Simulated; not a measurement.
## Notes on NbPS

```
Nb P S
1.0
     0.00000    0.00000    4.71352
     3.42965    0.00000    0.00000
     1.71482    5.92557   -2.35676
Nb P S
2 2 2
Direct
  0.62320 0.87680 0.24640
  0.37680 0.12320 0.75360
  0.23500 0.50000 0.00000
  0.76500 0.50000 0.00000
  0.21200 0.78800 0.42400
  0.78800 0.21200 0.57600
```

Method: PBE, non-collinear spin; PAW, plane waves to 420 eV, 6×6×6 Γ-centred mesh, fermi-dirac occupations (width 0.1 eV), atoms fixed.

The state carries no moments; the state need not be the lowest.

What does the stress say?

The pressure is 3.8 GPa (compression positive), so with the atoms held at these fractions the cell would first expand. The principal stresses 3.1, 3.3, 4.9 GPa differ, so its shape would change too.

Is there a gap?

It is a metal, with about 3.1 states/eV a cell as the mean within 0.25 eV of the Fermi level, mostly Nb d (68 %).

Which element gives electrons and which takes them?

Bader charges in e: Nb +1.53, P -0.65, S -0.88. In the mean Nb gives up most and S takes most.

What is the formation energy?

-0.85 eV an atom against the elements' usual phases (free molecules for gases, crystals otherwise, with no correction for O₂ or N₂), so it is bound against them; other compounds may still compete. Relaxing would lower it.

Origin: a database entry at a rescaled volume. Caveats: the k mesh is coarse if the cell is a metal.

Run time: the run behind this (6 atoms in its input) took 2.2 min on 2 threads (processor not recorded). The program was a development build.
